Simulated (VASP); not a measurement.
Set up this calculation in VASP 6.6.1, as the native input.

```yaml
Task: electric field gradients
Functional: PBE
Potentials_or_basis: VASP PAW PBE potentials, release 64 (Yb, Sb)
Cutoff: 520 eV
k_mesh: 11 × 11 × 11
Occupations: fermi-dirac, width 0.05 eV
Spin: no spin polarisation
Dipole_correction: no
Further_INCAR_settings: ALGO = Normal; EDIFF = 1e-08; NBANDS = 22
```

The structure of YbSb lies in POSCAR:

```
YbSb
1.0
    0.0000000000      3.0190735672      3.0190735672
    3.0190735672      0.0000000000      3.0190735672
    3.0190735672      3.0190735672      0.0000000000
Yb Sb
1 1
Direct
    0.0000000000      0.0000000000      0.0000000000
    0.5000000000      0.5000000000      0.5000000000
```

The cell isn't the ideal one: volume scaled by 1.06, crystal datasets.

One way to write it, as run:

INCAR

```
SYSTEM = YbSb
PREC     = Accurate       ! precision mode
ENCUT    = 520            ! plane-wave cutoff, eV
EDIFF    = 1E-8           ! SCF threshold, eV
ISMEAR   = -1             ! smearing method
SIGMA    = 0.05           ! smearing width, eV
LREAL    = .FALSE.        ! projectors in reciprocal space
LASPH    = .TRUE.         ! aspherical terms in the spheres
NELM     = 100            ! most SCF steps
ALGO     = Normal         ! electronic algorithm
ISIF     = 2              ! what is computed and relaxed
LWAVE    = .FALSE.        ! write WAVECAR
LCHARG   = .FALSE.        ! write CHGCAR
GGA      = PE             ! functional
LEFG     = .TRUE.       
NBANDS   = 22             ! bands
```

KPOINTS

```
regular mesh
0
G
  11 11 11
  0 0 0
```

Potentials or basis: VASP PAW PBE potentials, release 64 (Yb, Sb).

The run is started by

```console
$ cat potpaw_PBE.64/Yb/POTCAR potpaw_PBE.64/Sb/POTCAR > POTCAR
$ mpirun -np 1 vasp_std > vasp.out
```

It gave:

```json
{
  "Pressure": "5.1 GPa",
  "Band gap on the k mesh": "none (metal or under the smearing width)"
}
```

Caveat: without U or exact exchange the f levels are misplaced, which can shift volumes.

It took 89 s on 1 thread of AMD EPYC 9R45 (Zen 5), with other jobs on the host, peak memory 0.2 GiB.
